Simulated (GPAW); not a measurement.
Runs of GPAW 26.7.0 on ZrN. Symmetry: Fm-3m, No. 225, cubic system. Conventional cell: a = 4.600 Å, b = 4.600 Å, c = 4.600 Å, α = 90.00°, β = 90.00°, γ = 90.00°. Zr (site symmetry m-3m) is surrounded by 6 N at 2.30 Å. N (site symmetry m-3m) is surrounded by 6 Zr at 2.30 Å. 

```csv
task,level,potentials or basis,spin,cell,k mesh,smearing,band path,band points,spin axis theta (degrees),spin axis phi (degrees),eigensolver,gap on the mesh (eV),pressure (GPa)
band structure,MS2,"GPAW PAW data sets (gpaw-data 1.2.1), pw","SOC, no magnetisation",as given,8 × 8 × 8,fermi-dirac 0.05 eV,"GXWKGLUWLK,UX",100,54.7,45,-,-,(a)
relaxation of cell and atoms,BLYP+D3(BJ),"PAW data sets generated in the run's folder for this functional, pw",off,relaxed to -2 GPa,10 × 10 × 10,fermi-dirac 0.05 eV,-,-,-,-,davidson,none,-1.9
single point,LDA,"the program's PAW data sets (release 1.2.1) made for this functional, pw",off,as given,10 × 10 × 10,gaussian 0.02 eV,-,-,-,-,-,none,-15.1
single point,RPBE,"the program's PAW data sets (release 1.2.1) made for this functional, pw",off,as given,10 × 10 × 10,gaussian 0.05 eV,-,-,-,-,-,none,1.4
band structure,SCAN,"GPAW PAW data sets (gpaw-data 1.2.1), pw","SOC, no magnetisation",as given,8 × 8 × 8,fermi-dirac 0.05 eV,"GXWKGLUWLK,UX",80,0,0,-,-,-4.5
```

Alike in all rows: cutoff (eV) 800.

Task: Estimate the missing entries.

Result: (a) -5.7.

Caveats: spin-orbit coupling was added after a scalar SCF, so levels and gaps hold it while energy, forces, pressure and moments don't (some runs); this program's spin-orbit splittings come out too wide for heavy elements (some runs); the PAW data sets were made with another functional, which shifts forces and pressure a little (some runs); the real-space grid changes only in steps as the cell moves (some runs); pairwise dispersion overbinds metals, which lowers pressure and volume (some runs); so large a pressure means that the cell lies far from this level's equilibrium, or that cutoff or potentials fall short (some runs).

A k mesh can miss the band edges, and rows without SOC leave out spin-orbit coupling on Zr.

A gap of «none» marks a metal or a gap under the smearing width.

Runs at the PBE level aren't shown here.

Wall times with 2 atoms in the input: LDA single point, 20 s; RPBE single point, 21 s; BLYP+D3(BJ) cell relaxation, 55 s; SCAN band structure, 90 s; MS2 band structure, 1.8 min. They ran on one thread of Arm Neoverse V2 or Intel Xeon Platinum 8488C (Sapphire Rapids). The times give a sense of scale, and aren't a controlled comparison. The hosts were shared, so the times are rough.
